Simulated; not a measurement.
Runs of the program on SiO2. Symmetry: P4_2/mnm, No. 136, tetragonal system. The conventional cell has a = 4.233 Å, b = 4.233 Å, c = 2.693 Å, α = 90.00°, β = 90.00°, γ = 90.00°. Si (site symmetry mmm) is surrounded by 6 O at 1.78 to 1.84 Å. O (site symmetry m2m) is surrounded by 3 Si at 1.78 to 1.84 Å. The cell comes from a database or a generator and needn't be the stable form of this composition.

```tsv
task	level	cell	cutoff (eV)	target pressure (GPa)	gap on the mesh (eV)	pressure (GPa)	largest force (eV/Å)
projected density of states	r2SCAN	as given	500	-	5.97	-9.6	0.10
relaxation of cell and atoms	PBEsol	relaxed to 20 GPa	420	20	6.33	20.0	-
relaxation of cell and atoms	PBEsol	relaxed to 2 GPa	420	2	5.46	2.0	-
projected density of states	LDA	as given	420	-	5.01	(a)	0.14
relaxation of cell and atoms	PBEsol	relaxed	420	0	(b)	0.0	-
```

Alike in all rows: potentials or basis built-in PAW; no spin polarisation; k mesh 6 × 6 × 10; smearing fermi-dirac 0.05 eV.

Problem. Fill in the values left out.

Solution. (a) -14.1; (b) 5.35.

Caveats: the PAW data sets come from PBE, with cores solved anew for the run's functional, which leaves a small shift of forces and pressure; the plane-wave basis is chosen anew once the cell has moved, so the energies of steps on either side of that aren't comparable (some runs); the density of states is complete only up to the lowest level of the last band computed (some runs).

A k mesh can miss the band edges.

Runs at the PBE level aren't shown here.

Run times: 5 timed runs behind this (inputs of 6 atoms) took 8.6 to 15 s of wall time each (median 12 s), on 2 threads of Intel Xeon Platinum 8488C (Sapphire Rapids). Launch command: `dft run input.yaml --threads 2 --pin off --max-ram 5632MiB --backend cpu --events-out ev --progress --plain --runs-dir out`. The hosts were shared, and the program was a development build.
